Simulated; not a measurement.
# ScPt3: enthalpy against pressure

ScPt3, Pm-3m, a = 3.977 Å. The structure is a COD entry; whether it is the stable form wasn't checked. The program: r2SCAN, PAW, 500 eV, Γ-centred 10×10×10 mesh on 4 atoms, Gaussian smearing 0.10 eV; no spin polarisation. Cell and atoms are relaxed at each pressure, and no other structure is tried, so the rows at high pressure may lie past a change of phase. y is the enthalpy over the state at zero pressure; there V0 = 15.728 Å³/atom. The pressures are the targets, met within 0.02 GPa.

| P (GPa) | y (eV/atom) |
| --- | --- |
| -2.0 | -0.1972 |
| 0.0 | 0.0000 |
| 2.0 | 0.1954 |
| 5.0 | 0.4854 |
| 10.0 | 0.9609 |
| 20.0 | ? |
| 40.0 | 3.6600 |

Fit y = c1 P + c2 P² + c3 P³ to the other rows, say what c1 and c2 mean, and predict the missing value.

Least squares on the rows shown. y = 0.098143 P − 0.00021851 P² + 1.3108×10⁻⁶ P³. Since dH/dP = V, c1 is V0: 0.098143 eV/GPa × 160.2 = 15.723 Å³ against 15.728; c2 = −V0/(2B0) gives B0 = 225 GPa, where a Birch–Murnaghan fit to the volumes of the same runs (not shown) gives 219 GPa. At P = 20.0 the fit asked for gives 1.8859 eV/atom. The run gave 1.8866 eV/atom, so the fit is 0.0007 eV/atom too low, 0.018 % of the span of the series, against an rms of 0.00002 eV/atom on the fitted rows. With a term in P⁴ added, a fit to the same known rows predicts 1.8866 eV/atom, so most of the miss is curvature that the known rows already hold.

The mesh isn't the same in all rows (10×10×10, 12×12×12). Spin–orbit coupling is left out, which can shift energies with elements as heavy as these.

Run times: 7 of the runs behind this (inputs of 4 atoms) needed 61 to 92 s of wall time each (median 80 s), on one thread of Arm Neoverse V1 or Intel Xeon Platinum 8259CL (Skylake/Cascade Lake). Of these: r2SCAN cell relaxation, 92 s. Launch command: `dft run input.yaml --threads 1 --pin off --max-ram 2560MiB --backend cpu --events-out ev --progress --plain --runs-dir out`. The hosts were shared, so the times are rough. The program was a development build.
